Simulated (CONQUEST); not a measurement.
Crystal: Si2Mo.

```
CELL_PARAMETERS angstrom
3.20000 0.00000 0.00000
0.00000 3.20000 0.00000
0.00000 0.00000 7.86100
ATOMIC_POSITIONS crystal
Mo 0.00000 0.00000 0.00000
Mo 0.50000 0.50000 0.50000
Si 0.00000 0.00000 0.66700
Si 0.50000 0.50000 0.16700
Si 0.00000 0.00000 0.33300
Si 0.50000 0.50000 0.83300
```

| Item | Value |
| --- | --- |
| Program | CONQUEST 1.3 |
| Task | single point |
| Functional | PBE |
| Potentials or basis | PseudoDojo NC PBE, DZP, grid cutoff 120 Ha |
| k mesh | 8 × 8 × 4 |
| Occupations | fermi-dirac, width 0.05 eV |
| Spin | no spin polarisation |

On this cell: pressure 4.7 GPa; largest force 0.319 eV/Å; band gap on the k mesh none (metal or under the smearing width).

The same run follows on a disturbed copy (atoms moved at random, drawn with an rms of 0.05 Å):

```
Mo Si
1.0
     3.20000    0.00000    0.00000
     0.00000    3.20000    0.00000
     0.00000    0.00000    7.86100
Mo Si
2 4
Direct
  0.49542 0.51122 0.50644
  0.99542 0.01122 0.00644
  0.02074 0.00426 0.67358
  0.52074 0.50426 0.17358
  0.01266 0.99884 0.33315
  0.51266 0.49884 0.83315
```

Question: What does the disturbed cell give?

Answer: The energy (extrapolated to zero smearing) moves by +19.9 meV/atom; pressure 5.1 GPa; largest force 0.986 eV/Å; band gap on the k mesh none (metal or under the smearing width).

Forces in eV/Å, atoms in the order of the input:
```
Mo   0.596 -0.260 -0.348
Mo   0.596 -0.260 -0.348
Si  -0.473  0.041 -0.606
Si  -0.473  0.041 -0.606
Si  -0.124  0.224  0.952
Si  -0.124  0.224  0.952
```

Stress tensor (GPa, compression positive):
```
 5.62 -0.27 -0.23
-0.27  5.75  0.09
-0.23  0.09  3.98
```

Caveats: the box holds several primitive cells, so bands are folded and the points are those of the box's own zone; the basis of atomic orbitals isn't converged, which shifts pressures, moduli and gaps.

Run times: of two timed runs behind this (PBE single point), the shorter took 2.2 min of wall time and the longer 2.3 min, on one thread of Intel Xeon 6975P-C (Granite Rapids). Launch command: `Conquest`. The hosts were shared with other jobs, which can slow a run.
